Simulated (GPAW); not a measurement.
Runs of GPAW 26.7.0 on SbAs. Symmetry: R3m, No. 160, trigonal system. The conventional cell has a = 4.065 Å, b = 4.065 Å, c = 11.150 Å, α = 90.00°, β = 90.00°, γ = 120.00°. Around Sb (site symmetry 3m) lie 3 As at 2.73 Å. As (site symmetry 3m) is surrounded by 3 Sb at 2.73 Å. The cell is a database's computed one.

```csv
task,level,potentials or basis,cell,smearing,eigensolver,band path,band points,optimizer,fmax,gap on the mesh (eV),pressure (GPa),relaxed volume (Å³/atom),largest force (eV/Å)
band structure,BLYP,"PAW data sets generated in the run's folder for this functional, pw",as given,fermi-dirac 0.05 eV,davidson,"GLB1,BZGX,QFP1Z,LP",80,-,-,-,5.3,-,0.15
relaxation of cell and atoms,BLYP+D4,"PAW data sets generated in the run's folder for this functional, pw",relaxed,fermi-dirac 0.05 eV,davidson,-,-,BFGS,0.02 eV/Å,none,0.1,(b),0.01
relaxation of cell and atoms,RPBE+D4,"the program's PAW data sets (release 1.2.1) made for this functional, pw",relaxed,fermi-dirac 0.05 eV,-,-,-,FIRE,0.01 eV/Å,none,0.0,23.99,-
single point,LDA,"the program's PAW data sets (release 1.2.1) made for this functional, pw",as given,gaussian 0.01 eV,-,-,-,-,-,none,-3.2,-,0.01
relaxation of cell and atoms,revPBE+D3(BJ),"the program's PAW data sets (release 1.2.1) made for this functional, pw",relaxed,fermi-dirac 0.05 eV,-,-,-,BFGS,0.05 eV/Å,none,-0.1,24.08,0.02
relaxation of cell and atoms,revPBE,"the program's PAW data sets (release 1.2.1) made for this functional, pw",relaxed,fermi-dirac 0.05 eV,-,-,-,BFGS,0.02 eV/Å,none,0.0,(a),0.01
```

Alike in all rows: no spin polarisation; k mesh 8 × 8 × 8; cutoff (eV) 600.

Task: Estimate the missing entries.

Result: (a) 27.49; (b) 26.03.

Caveats: the real-space grid changes only in steps as the cell moves (some runs); pairwise dispersion overbinds metals, which lowers pressure and volume (some runs); spin-orbit coupling is left out, which moves the levels of the heavy elements (some runs).

A k mesh can miss the band edges, and the runs leave out spin-orbit coupling on As, Sb.

A gap of «none» marks a metal or a gap under the smearing width.

Runs at the PBE level aren't shown here.

Wall time of the runs with 2 atoms in the input: LDA single point, 34 s; BLYP band structure, 81 s; revPBE cell relaxation, 4.7 min; revPBE+D3(BJ) cell relaxation, 5.4 min; BLYP+D4 cell relaxation, 5.7 min; RPBE+D4 cell relaxation, 16 min. They ran on one thread of Arm Neoverse V1 or Arm Neoverse V2. Each time covers all that its run computed. The hosts were shared, so the times are rough.
